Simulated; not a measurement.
# CrBrO: searching below the plain SCF, part 2 of 2

Plain starts of CrBrO have been run. Do the further runs listed below go lower? CrBrO is taken in the deposited crystal structure (space group Pmmn), 6 atoms in the cell. Source: COD entry 1534386; the sample's temperature and pressure aren't taken into account.

DFT PBE+U, PAW, plane waves, scalar-relativistic; U − J = 3.7 eV on Cr d.

## (7) Whole orbital fillings typed, random choice 2 of orbitals (Cr1 5 up 0 down, Cr2 4 up 1 down), symmetry off, plain SCF

input.yaml reads:

```yaml
crystal:
  lattice:
    - [3.232, 0.0, 0.0]
    - [0.0, 3.863, 0.0]
    - [0.0, 0.0, 8.36]
  atoms:
    - { symbol: Cr, position: [0.5, 0.5, 0.102], spin: 3.0 }
    - { symbol: Cr, position: [0.0, 0.0, 0.898], spin: 3.0 }
    - { symbol: O, position: [0.0, 0.5, 0.965] }
    - { symbol: O, position: [0.5, 0.0, 0.035] }
    - { symbol: Br, position: [0.0, 0.5, 0.32] }
    - { symbol: Br, position: [0.5, 0.0, 0.68] }
  symmetry: { detect: false, time_reversal: true }
magnetization:
  spin_polarized: true
hamiltonian:
  xc: pbe
  pseudopotentials: { kind: paw }
  hubbard:
    sites:
      - { site: 0, l: d, u_eff: 3.7, starting_ns: [{ spin: up, occupation_matrix: s0up }, { spin: down, occupation_matrix: s0down }] }
      - { site: 1, l: d, u_eff: 3.7, starting_ns: [{ spin: up, occupation_matrix: s1up }, { spin: down, occupation_matrix: s1down }] }
    occupation_matrices:
      s0up:
        matrix:
          - [0.999999, 0.0, 0.0, 0.0, 0.0]
          - [0.0, 0.999999, 0.0, 0.0, 0.0]
          - [0.0, 0.0, 0.999999, 0.0, 0.0]
          - [0.0, 0.0, 0.0, 0.999999, 0.0]
          - [0.0, 0.0, 0.0, 0.0, 0.999999]
      s0down:
        matrix:
          - [1.0e-06, 0.0, 0.0, 0.0, 0.0]
          - [0.0, 1.0e-06, 0.0, 0.0, 0.0]
          - [0.0, 0.0, 1.0e-06, 0.0, 0.0]
          - [0.0, 0.0, 0.0, 1.0e-06, 0.0]
          - [0.0, 0.0, 0.0, 0.0, 1.0e-06]
      s1up:
        matrix:
          - [0.14777, -0.245218, 0.052653, -0.078084, 0.238603]
          - [-0.245218, 0.92944, 0.01515, -0.022468, 0.068655]
          - [0.052653, 0.01515, 0.996746, 0.004824, -0.014741]
          - [-0.078084, -0.022468, 0.004824, 0.992845, 0.021862]
          - [0.238603, 0.068655, -0.014741, 0.021862, 0.933196]
      s1down:
        matrix:
          - [0.451119, 0.186147, -0.117544, 0.405396, 0.186537]
          - [0.186147, 0.076811, -0.048503, 0.16728, 0.076972]
          - [-0.117544, -0.048503, 0.030629, -0.105631, -0.048605]
          - [0.405396, 0.16728, -0.105631, 0.36431, 0.167632]
          - [0.186537, 0.076972, -0.048605, 0.167632, 0.077134]
basis:
  ecutwfc: 420
kpoints:
  mp_grid: { grid: [7, 6, 3] }
scf:
  occupations: { method: gaussian, width: 0.05 }
  lower_state_search: "off"
  max_iter: 200
output:
  forces: true
  stress: true
```

The log of the run, cut to the lines that bear on the results:

```text
[... 26 lines as in an earlier run ...]
Starting moments: Σ|m| = 6 μB on 2 of 6 sites
[... 2 lines as in an earlier run ...]
SCF iter   1: F=—  HF=-13450.739369 eV  |F-HF|=—  |Δ(HF+E_count)|=         —  Δρ=4.00e-2 (↑4.00e-2 ↓2.70e-2)  dr2=2.05e0  dr2_m=6.95e-1  M=6.000 μB ∫|m|=7.188 μB  β_m=1.00  ethr=3.10e-3  ⟨swp⟩=6.5  Hψ=19134  notcnv=0
[...]
[... 1 line as in an earlier run ...]
[...]
spin-set hold released at iteration 12 (site moments contracting): the magnetisation degrees of freedom join the quasi-Newton model from the next iteration; the mixer history was flushed
[...]
SCF iter  27: F=-13455.720591 eV  HF=-13455.720591 eV  |F-HF|=4.95e-9  |Δ(HF+E_count)|=   2.71e-8  Δρ=1.17e-6 (↑1.17e-6 ↓6.74e-7)  dr2=5.37e-9  dr2_m=8.34e-11  M=6.000 μB ∫|m|=6.570 μB  ethr=2.69e-11  ⟨swp⟩=1.8  Hψ=14702  notcnv=0
[...]
Free energy (F): -13455.720591 eV
[...]
E sigma→0 (E₀):  -13455.720591 eV
Fermi energy:    7.454118 eV
[... 17 lines left out: energy terms ...]
--- Specified on-site occupations, and those of the state reported ---
  electrons in the specified blocks: 10.0000 specified, 8.8201 found
  site 1 (l=d) ↑: largest change of an orbital's occupation 0.8742; electrons 4.0000 specified, 3.7082 found; spectral distance 0.6859
  site 1 (l=d) ↓: largest change of an orbital's occupation 0.8248; electrons 1.0000 specified, 0.7018 found; spectral distance 0.7894
  site 0 (l=d) ↑: largest change of an orbital's occupation 0.6568; electrons 5.0000 specified, 3.7082 found; spectral distance 0.8854
  site 0 (l=d) ↓: largest change of an orbital's occupation 0.2518; electrons 0.0000 specified, 0.7018 found; spectral distance 0.3561
[... 13 lines left out: forces, stress ...]
Occupation matrices written to <dir>
```

Run time: 71 s. Hardware: 2 threads of an Arm CPU, shared host; peak memory 0.67 GiB.

This is the state of step 1 again (ferromagnetic), after 27 iterations.

## (8) Whole orbital fillings typed, random choice 3 of orbitals (Cr1 4 up 0 down, Cr2 3 up 0 down), symmetry off, plain SCF

Edit input.yaml of step 7 so:

```diff
@@ -27,3 +27,3 @@
           - [0.0, 0.999999, 0.0, 0.0, 0.0]
-          - [0.0, 0.0, 0.999999, 0.0, 0.0]
+          - [0.0, 0.0, 1.0e-06, 0.0, 0.0]
           - [0.0, 0.0, 0.0, 0.999999, 0.0]
@@ -39,14 +39,14 @@
         matrix:
-          - [0.14777, -0.245218, 0.052653, -0.078084, 0.238603]
-          - [-0.245218, 0.92944, 0.01515, -0.022468, 0.068655]
-          - [0.052653, 0.01515, 0.996746, 0.004824, -0.014741]
-          - [-0.078084, -0.022468, 0.004824, 0.992845, 0.021862]
-          - [0.238603, 0.068655, -0.014741, 0.021862, 0.933196]
+          - [1.0e-06, 0.0, 0.0, 0.0, 0.0]
+          - [0.0, 1.0e-06, 0.0, 0.0, 0.0]
+          - [0.0, 0.0, 0.999999, 0.0, 0.0]
+          - [0.0, 0.0, 0.0, 0.999999, 0.0]
+          - [0.0, 0.0, 0.0, 0.0, 0.999999]
       s1down:
         matrix:
-          - [0.451119, 0.186147, -0.117544, 0.405396, 0.186537]
-          - [0.186147, 0.076811, -0.048503, 0.16728, 0.076972]
-          - [-0.117544, -0.048503, 0.030629, -0.105631, -0.048605]
-          - [0.405396, 0.16728, -0.105631, 0.36431, 0.167632]
-          - [0.186537, 0.076972, -0.048605, 0.167632, 0.077134]
+          - [1.0e-06, 0.0, 0.0, 0.0, 0.0]
+          - [0.0, 1.0e-06, 0.0, 0.0, 0.0]
+          - [0.0, 0.0, 1.0e-06, 0.0, 0.0]
+          - [0.0, 0.0, 0.0, 1.0e-06, 0.0]
+          - [0.0, 0.0, 0.0, 0.0, 1.0e-06]
 basis:
```

The log of the run, cut to the lines that bear on the results:

```text
[... 26 lines as in an earlier run ...]
Starting moments: Σ|m| = 6 μB on 2 of 6 sites
[... 2 lines as in an earlier run ...]
SCF iter   1: F=—  HF=-13451.131844 eV  |F-HF|=—  |Δ(HF+E_count)|=         —  Δρ=4.93e-2 (↑4.93e-2 ↓2.94e-2)  dr2=3.52e0  dr2_m=6.45e-1  M=6.000 μB ∫|m|=6.465 μB  β_m=0.30  ethr=3.10e-3  ⟨swp⟩=6.4  Hψ=19174  notcnv=0
[...]
[... 1 line as in an earlier run ...]
[...]
WARN: hamiltonian.hubbard: on 2 of 4 specified blocks the occupation matrix of this SCF's result fails the test of the specified filling. At site 0 ↑ (sites count from 0 in the list of atoms of the cell that this SCF solves) the least filled combination of the orbitals specified full has [...]
spin-set hold released at iteration 15 (site moments' squared step at or under half its running peak, from the soft ceiling on): the magnetisation degrees of freedom join the quasi-Newton model from the next iteration; the mixer history was flushed
[...]
WARN: hamiltonian.hubbard: on 2 of 4 specified blocks the occupation matrix of this SCF's result fails the test of the specified filling. At site 0 ↑ (sites count from 0 in the list of atoms of the cell that this SCF solves) the least filled combination of the orbitals specified full has [...]
SCF iter  26: F=-13455.720591 eV  HF=-13455.720591 eV  |F-HF|=1.58e-8  |Δ(HF+E_count)|=   4.38e-9  Δρ=1.96e-6 (↑1.96e-6 ↓1.21e-6)  dr2=1.90e-8  dr2_m=3.89e-10  M=6.000 μB ∫|m|=6.570 μB  ethr=8.11e-11  ⟨swp⟩=2.0  Hψ=14446  notcnv=0
[...]
WARN: hamiltonian.hubbard: on 2 of 4 specified blocks the occupation matrix of this SCF's result fails the test of the specified filling. At site 0 ↑ (sites count from 0 in the list of atoms of the cell that this SCF solves) the least filled combination of the orbitals specified full has [...]
Per-site moments (μB) at R_I (Å): [(2.496751623223074, 0.817043062255748), (2.4967509064732054, 0.817043062255748), (-0.05621860243967971, 0.817043062255748), (-0.05621560173223347, 0.817043062255748), (-0.04260510559615313, 1.0047478308157725), (-0.04260813020006516, 1.0047478308157725)]
Free energy (F): -13455.720591 eV
[...]
E sigma→0 (E₀):  -13455.720591 eV
Fermi energy:    7.454160 eV
[... 17 lines left out: energy terms ...]
--- Specified on-site occupations, and those of the state reported ---
  electrons in the specified blocks: 7.0000 specified, 8.8200 found
  site 0 (l=d) ↑: largest change of an orbital's occupation 0.9829; electrons 4.0000 specified, 3.7082 found; spectral distance 0.6859
  site 1 (l=d) ↑: largest change of an orbital's occupation 0.9207; electrons 3.0000 specified, 3.7082 found; spectral distance 0.5327
  site 1 (l=d) ↓: largest change of an orbital's occupation 0.2518; electrons 0.0000 specified, 0.7018 found; spectral distance 0.3561
  site 0 (l=d) ↓: largest change of an orbital's occupation 0.2518; electrons 0.0000 specified, 0.7018 found; spectral distance 0.3561
[... 13 lines left out: forces, stress ...]
Occupation matrices written to <dir>
```

It took 65 s on 2 threads of an Arm CPU, shared host; peak memory 0.68 GiB.

This is the state of step 1 again (ferromagnetic), after 26 iterations.

## (9) Comparing the starts

```tsv
step	iterations	state	moments of Cr1 Cr2 (μB)	total (μB)	gap (eV)	pressure (GPa)	above lowest (meV/atom)
1	18	1	2.50 2.50	6.00	1.28	8.4	0.0
2	23	1	2.50 2.50	6.00	1.28	8.4	0.0
3	23	2	2.47 -2.47	0.00	1.91	8.3	5.8
4	27	1	2.50 2.50	6.00	1.28	8.4	0.0
5	12	1	2.50 2.50	6.00	1.28	8.4	0.0
6	23	1	2.50 2.50	6.00	1.28	8.4	0.0
7	27	1	2.50 2.50	6.00	1.28	8.4	0.0
8	26	1	2.50 2.50	6.00	1.28	8.4	0.0
```

States are numbered from the lowest. Starts by step: 2 parallel moments, default search for lower states; 3 opposed moments +-, default search for lower states; 4 whole orbital fillings typed, symmetry off, plain SCF; 5 the moments typed in its input, symmetry off, plain SCF; 6 the moments typed in its input, standard search for lower states; 7 whole orbital fillings typed, symmetry off, plain SCF; 8 whole orbital fillings typed, symmetry off, plain SCF. Step 1 is the best of the earlier plain starts.

The 7 runs of this session took 5.4 min in all, from 22 s to 72 s each.

Decimal logarithm of the largest residual (eV) by iteration, counted through all cycles of a run:

```tsv
iteration	step 2	step 3	step 4	step 5	step 6	step 7	step 8
1	0.1	0.2	0.2	0.1	0.1	0.3	0.5
2	-0.2	-0.2	-0.1	-0.1	-0.2	0.0	0.0
3	-0.8	-0.9	-0.6	-0.9	-0.8	-0.4	-0.3
4	-1.5	-1.4	-1.2	-1.3	-1.5	-1.0	-0.6
5	-1.9	-1.9	-1.5	-2.1	-1.9	-1.2	-0.7
6	-2.2	-2.2	-1.7	-2.8	-2.2	-1.4	-1.3
8	-2.1	-2.2	-1.7	-4.4	-2.1	-1.5	-1.4
10	-2.3	-2.4	-1.8	-6.2	-2.3	-1.7	-1.6
13	-2.6	-2.7	-2.2	-	-2.6	-2.1	-2.0
15	-2.8	-3.0	-2.4	-	-2.8	-2.9	-2.2
18	-4.7	-4.9	-4.2	-	-4.7	-4.3	-3.6
20	-7.6	-7.3	-5.1	-	-7.6	-5.2	-5.2
22	-7.0	-6.1	-5.8	-	-7.0	-6.1	-6.4
25	-	-	-7.7	-	-	-7.8	-7.4
27	-	-	-7.1	-	-	-8.3	-
```

## (10) What came out

The summary covers parts 1 to 2.

| quantity | value |
| --- | --- |
| distinct states | 2 from 8 converged runs, the best start of step 1 counted |
| lowest state | ferromagnetic |
| its moments | Cr1 2.50, Cr2 2.50 μB |
| total moment | 6.00 μB per cell |
| gap on the k-mesh | 1.28 eV |
| pressure | 8.4 GPa |
| largest force | 1.406 eV/Å |
| next state | antiferromagnetic, 5.8 meV/atom higher |

What this shows: Nothing lower turns up: the best plain start stands. 8 runs converged, to 2 different states. The best antiferromagnetic state lies 5.8 meV/atom above the best ferromagnetic one. These are lowest states among those tried, not proven ground states.
